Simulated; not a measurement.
# Na3In (Fm-3m)

Method: DFT r2SCAN, scalar-relativistic, plane waves, PAW.

Plane waves to 500 eV, a k mesh through Γ of 10×10×10 on the computed 4-atom cell and Gaussian smearing (0.10 eV); no spin polarisation.

The structure is relaxed at this level of theory with its symmetry kept. Whether it is the stable form of this composition wasn't checked.

```cif
data_structure
_symmetry_space_group_name_H-M 'Fm-3m'
_symmetry_Int_Tables_number 225
_cell_length_a 7.7628
_cell_length_b 7.7628
_cell_length_c 7.7628
_cell_angle_alpha 90.000
_cell_angle_beta 90.000
_cell_angle_gamma 90.000
_cell_volume 467.80
loop_
_atom_site_label
_atom_site_type_symbol
_atom_site_symmetry_multiplicity
_atom_site_Wyckoff_symbol
_atom_site_fract_x
_atom_site_fract_y
_atom_site_fract_z
_atom_site_occupancy
Na1 Na 8 c 0.25000 0.75000 0.75000 1
Na2 Na 4 b 0.50000 0.00000 0.00000 1
In1 In 4 a 0.00000 0.00000 0.00000 1
```

```
Space group                                                       : Fm-3m (No. 225)
Volume per atom                                                   : 29.24 Å³
Formation energy from the elements' standard states (uncorrected) : -0.090 eV/atom
Generalised Kohn–Sham band gap                                    : none (metal)
Density of states at the Fermi level                              : 2.29 states/eV per cell
Löwdin character within 0.5 eV of the Fermi level                 : In 5p 83 %, Na 3s 10 %, unprojected 5 %
Bulk modulus                                                      : 15.2 GPa
Its pressure derivative                                           : 4.1
Bader charges (e)                                                 : Na (2 in the cell) 0.71, Na (1 in the cell) 0.70, In (1 in the cell) -2.11
```

Cost: 6 runs of about 4 core-minutes in all, on Intel Xeon Platinum 8259CL (Skylake/Cascade Lake) (shared hosts).